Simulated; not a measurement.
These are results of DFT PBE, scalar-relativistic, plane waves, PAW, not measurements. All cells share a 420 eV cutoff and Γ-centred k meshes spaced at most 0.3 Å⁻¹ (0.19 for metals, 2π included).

Temperature and zero-point effects are left out. Larger cells and other orderings weren't all tried, so the list isn't exhaustive. For metals, differences of a few meV/atom aren't resolved. Spin–orbit coupling is left out. No run is spin-polarised.

5 distinct structures were compared, and only named types are asked about.

Q: Which is lower for CsI₃, the BiF3 (D0_3) or the ReO3 structure, and by how much?

A: The BiF3 (D0_3) structure, by 277 meV/atom. It takes 46.7 Å³/atom against 108.6.

Q: Which is lower for CsI₃, the Cu3Au (L1_2) or the BiF3 (D0_3) structure, and by how much?

A: The Cu3Au (L1_2) structure, by 62 meV/atom. It takes 44.0 Å³/atom against 46.7.

Q: Which is lower for CsI₃, the A15 or the ReO3 structure, and by how much?

A: The A15 structure, by 491 meV/atom. It takes 42.3 Å³/atom against 108.6.

Cost: 7 of the runs behind this (PBE cell relaxation; inputs of 4 to 16 atoms) took 30 s to 3.6 min of wall time each (median 72 s), on 1 to 4 threads of various Arm Neoverse and Intel Xeon processors (where recorded). Some hosts were shared with other jobs. The program was a development build.
